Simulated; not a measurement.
How much do the gradients of Cu8SiSe6 depend on the method?

Cell: an entry of the Crystallography Open Database (COD), ions relaxed with PBE at fixed cell.

Space group Pmn2_1 (No. 31); a = 7.2835, b = 7.2185, c = 10.2281 Å.

| site | Wyckoff | site symmetry | x | y | z |
| --- | --- | --- | --- | --- | --- |
| Si | 2a | m.. | 0.0000 | 0.2514 | 0.5082 |
| Cu3 | 4b | 1 | 0.1920 | 0.1583 | 0.1577 |
| Cu7 | 4b | 1 | 0.2147 | 0.1060 | 0.8426 |
| Cu11 | 2a | m.. | 0.0000 | 0.7313 | 0.4643 |
| Cu13 | 4b | 1 | 0.1879 | 0.5152 | 0.2483 |
| Cu17 | 2a | m.. | 0.0000 | 0.5902 | 0.0349 |
| Se19 | 2a | m.. | 0.0000 | 0.5039 | 0.6380 |
| Se21 | 2a | m.. | 0.0000 | 0.7963 | 0.2317 |
| Se23 | 4b | 1 | 0.2382 | 0.7523 | 0.8879 |
| Se27 | 2a | m.. | 0.0000 | 0.9950 | 0.6387 |
| Se29 | 2a | m.. | 0.0000 | 0.2639 | 0.9862 |

One atom of each set is listed.

First run. Method: Kohn–Sham DFT, PBE, plane waves and PAW, scalar-relativistic, 420 eV cutoff, Γ-centred 4×4×3 k-points, Fermi–Dirac smearing 0.01 eV.

```csv
site,V_zz (10²¹ V/m²),η
Si,0.83,0.30
Cu3,3.88,0.30
Cu7,1.63,0.74
Cu11,-2.93,0.97
Cu13,3.31,0.32
Cu17,-1.89,0.47
Se19,14.89,0.26
Se21,6.67,0.04
Se23,14.76,0.26
Se27,13.04,0.13
Se29,4.96,0.20
```

Second run. The same atoms and settings, except that the functional is r2SCAN and the cutoff is 500 eV.

Task: What does the second run give?

Result: 

```
site   V_zz     η  change of V_zz
  Si   0.82  0.30           -0.01
 Cu3   4.83  0.49           +0.95
 Cu7   2.37  0.69           +0.74
Cu11   3.97  0.95               –
Cu13   4.23  0.06           +0.92
Cu17  -2.38  0.62           -0.49
Se19  16.05  0.21           +1.16
Se21   6.70  0.01           +0.03
Se23  16.10  0.21           +1.34
Se27  14.50  0.13           +1.46
Se29   4.83  0.29           -0.13
```

The largest change of V_zz along a kept axis is on Se27, from 13.04 to 14.50. In per cent, |V_zz| changes by -1 on Si, +25 to +45 on Cu, -3 to +11 on Se (all sites that start above 0.5, bar those whose gradient vanishes or changes sign or whose main axis turns by over 40°). Where |V_zz| stays above 0.1 and the axes keep their order, η moves most on Cu13, from 0.32 to 0.06. On Cu11 the largest principal value lies along another axis in the second run, so the two V_zz can't be compared directly.

Semilocal functionals underestimate gradients at Cu(I) with two or three neighbours, in Cu₂O by a fifth to nearly a half.
For the first run: With a gap of 0.4 eV on this mesh, small gradients can still move by 0.1 × 10²¹ V/m² or more as the k-mesh gets denser.
For the second run: The largest force is 0.3 eV/Å, so the atoms aren't at the calculated equilibrium and relaxing them would move these values. With a gap of 0.7 eV on this mesh, small gradients can still move by 0.1 × 10²¹ V/m² or more as the k-mesh gets denser.

Of two timed runs behind this (inputs of 30 atoms), the shorter needed 12 min of wall time and the longer 26 min, on 4 threads of Arm Neoverse N1. Launch command: `dft run input.yaml --threads 4 --pin off --max-ram 8192MiB --backend cpu --events-out ev --progress --plain --runs-dir out`. The hosts were shared, and the program was a development build.
